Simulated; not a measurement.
Cr with V: from mixing energies to a miscibility estimate

Level of theory: DFT PBE, scalar-relativistic, plane waves, PAW. Run with 420 eV cutoff, 16×16×16 k-mesh, Gaussian smearing of 0.10 eV, collinear spin.

Reference structure (relaxed):

```yaml
crystal:
  lattice:
    - [2.84783, 0.00000, 0.00000]
    - [0.00000, 2.84783, 0.00000]
    - [-1.42392, -1.42392, 4.27175]
  atoms:
    - { symbol: Cr, position: [0.00000, 0.00000, 0.00000] }
    - { symbol: Cr, position: [0.33333, 0.33333, 0.66667] }
    - { symbol: Cr, position: [0.66667, 0.66667, 0.33333] }
```

V takes some of the 3 Cr sites (atoms counted from 1 above); cell and atoms relax within the symmetry of each ordered start. Mixing energies are taken at zero smearing, per mixed site, over the two end members in this structure (Im-3m (229); 11.55 and 13.45 Å³/atom), which needn't be the usual structure of either.

Starting moments were lost in some runs.

The lowest cell of each fraction:

```
 x(V) sites with V  ΔH (meV/site)
0.333             3          -85.8
0.667           2 3          -59.8
```

Problem. Read these as a regular solution, ΔH = Ω x(1 − x). What Ω does each fraction give, and does one Ω describe them?

Solution.
```
 x(V) x(1 − x)  Ω (meV) ideal entropy (k_B/site)
0.333    0.2222     -386                     0.637
0.667    0.2222     -269                     0.637
```

A least-squares fit gives Ω = -328 meV. The values spread by 117 meV, so the parabola is a rough summary: ordered cells differ in their arrangement as well as their fraction, and the curve can be lopsided.

Problem. What does that say about mixing at finite temperature?

Solution. ΔH < 0 at all fractions computed: these ordered cells lie below the end members, which points to ordering rather than separation on cooling, though a random alloy needn't have ΔH < 0. The scale |Ω|/2k_B = 1900 K shows how far up ordering could reach in mean field, but these are already ordered cells, so a random alloy would lie higher. The estimate takes small ordered cells for a random alloy and leaves out vibrations, short-range order, melting and other structures, so it gives a scale, not a phase diagram.

Cost: 4 runs of about 12 core-minutes in all, on Arm Neoverse V2 (shared hosts).